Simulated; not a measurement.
Crystal: MoPt.

```
CELL_PARAMETERS angstrom
2.82147 0.00000 0.00000
-1.41074 2.44347 0.00000
0.00000 0.00000 4.52709
ATOMIC_POSITIONS crystal
Pt 0.33333 0.66667 0.50000
Mo 0.66667 0.33333 0.00000
```

The cell comes from a database or a generator and needn't be the stable form of this composition.

- Program: an electronic-structure code
- Task: phonons
- Functional: PBE
- Potentials or basis: built-in PAW
- Cutoff: 420 eV (not typed: the program's choice for these potentials)
- k mesh: 10 × 10 × 6
- Occupations: fermi-dirac, width 0.05 eV
- Spin: no spin polarisation
- q mesh: 2 × 2 × 2
- Path: [["G", "M", "K", "G", "A", "L", "H", "A"], ["L", "M"], ["K", "H"]]
- Points for each segment of the path: 8

Problem. Is this structure dynamically stable at this level, and how far does the spectrum reach?

Solution. Yes, as far as this q mesh shows: no mode on the path is imaginary. The highest frequency is 227 cm⁻¹.

A q mesh this small can miss soft modes between its points.

Caveat: the q mesh is small, so phonon branches between its points and thermal values are rough.

Timing: a run of the PBE phonon calculation behind this took 70 s of wall time on 2 threads of Intel Xeon at 2.7 GHz, with a peak memory of 0.63 GiB. Command: `dft run input.yaml --threads 2 --pin off --max-ram 5632MiB --backend cpu --events-out ev --progress --plain --runs-dir out`. The host was shared, and the program was a development build.
